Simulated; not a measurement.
## Two states of VPbO₃

```
CELL_PARAMETERS angstrom
3.85431 3.85431 0.00000
3.85431 -3.85431 0.00000
0.00000 0.00000 4.75631
ATOMIC_POSITIONS crystal
Pb 0.00000 0.00000 0.00000
Pb 0.50000 0.50000 0.00000
V 0.00000 0.50000 0.56740
V 0.50000 0.00000 0.56740
O 0.00000 0.50000 0.21020
O 0.50000 0.00000 0.21020
O 0.25000 0.25000 0.69150
O 0.75000 0.75000 0.69150
O 0.25000 0.75000 0.69150
O 0.75000 0.25000 0.69150
```

The numbers come from plane-wave PAW DFT: r2SCAN, 500 eV, 5×5×5 Γ-centred k points, cold occupations (width 0.045 eV). Nothing was relaxed.

State A: V3 up, V4 down (collinear spin). State B: V3 up, V4 up (collinear spin).

Q: Compare the two self-consistent states.

A: State A is lower by 3.5 meV an atom at zero smearing.

| state | free energy (meV/atom) | largest moment in a small sphere (μB) | net moment (μB/cell) | gap on mesh (eV) | pressure (GPa) | largest force (eV/Å) |
| --- | --- | --- | --- | --- | --- | --- |
| A | 0.0 | 0.74 | 0.00 | 1.07 | -7.3 | 1.87 |
| B | 3.5 | 0.75 | 2.00 | 0.50 | -7.2 | 1.86 |

Origin: a database entry at a rescaled volume. Caveats: no spin-orbit coupling, which can shift this gap by tenths of an eV; atoms or cell far from equilibrium; an odd or shifted mesh can miss the band edges, so this level's true gap may be smaller.

Run times: of two timed runs behind this (inputs of 10 atoms), the shorter needed 71 s of wall time and the longer 1.9 min, on 2 threads (processor not recorded). The program was a development build.
